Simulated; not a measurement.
Runs of the program on FeO (Wuestite). It takes space group R-3m (No. 166, trigonal). Conventional cell: a = 3.038 Å, b = 3.038 Å, c = 7.559 Å, α = 90.00°, β = 90.00°, γ = 120.00°. Fe (site symmetry -3m) has 6 O at 2.16 Å as nearest neighbours. O (site symmetry -3m) is surrounded by 6 Fe at 2.16 Å.

| task | level | spin | cutoff (eV) | points for each segment of the path | gap on the mesh (eV) | pressure (GPa) | moment (μB) |
| --- | --- | --- | --- | --- | --- | --- | --- |
| single point | PBEsol | collinear, random start | 420 | - | none | -9.4 | 4.00 |
| single point | PBEsol | collinear, ferromagnetic start | 420 | - | none | -9.4 | 4.00 |
| band structure | r2SCAN | collinear, ferromagnetic start | 500 | 14 | none | (a) | 4.00 |
| single point | PBEsol | off | 420 | - | none | -34.3 | - |
| band structure | LDA | collinear, ferromagnetic start | 420 | 14 | none | -16.4 | 4.00 |

Alike in all rows: potentials or basis built-in PAW; cell as given; k mesh 11 × 11 × 11; smearing fermi-dirac 0.05 eV.

Problem. Estimate the missing entries.

Solution. (a) -5.8.

Caveats: semilocal functionals often make such compounds metallic where correlation or magnetic order opens a gap, which also shifts bond lengths; the PAW data sets come from PBE, with cores solved anew for the run's functional, which leaves a small shift of forces and pressure; a cell with one magnetic atom can't hold antiferromagnetic order, which such compounds often take (some runs); the magnetic or orbital state may not be the lowest (some runs); the pressure on the cell as given is tens of GPa (some runs).

A gap of «none» marks a metal or a gap under the smearing width.

Runs at the PBE level aren't shown here.

Wall times with 2 atoms in the input: PBEsol single point (3 runs), 1.5 to 4.3 s each on 2 threads of AMD EPYC 7R43 (Zen 3); LDA band structure, 11 s on one thread of Intel Xeon at 2.3 GHz; r2SCAN band structure, 81 s on 2 threads of Intel Xeon 6975P-C (Granite Rapids). Launch command of the longest: `dft run input.yaml --threads 2 --pin off --max-ram 5632MiB --backend cpu --events-out ev --progress --plain --runs-dir out`. This isn't a like-for-like benchmark. The hosts were shared, so the times are rough. The program was a development build.
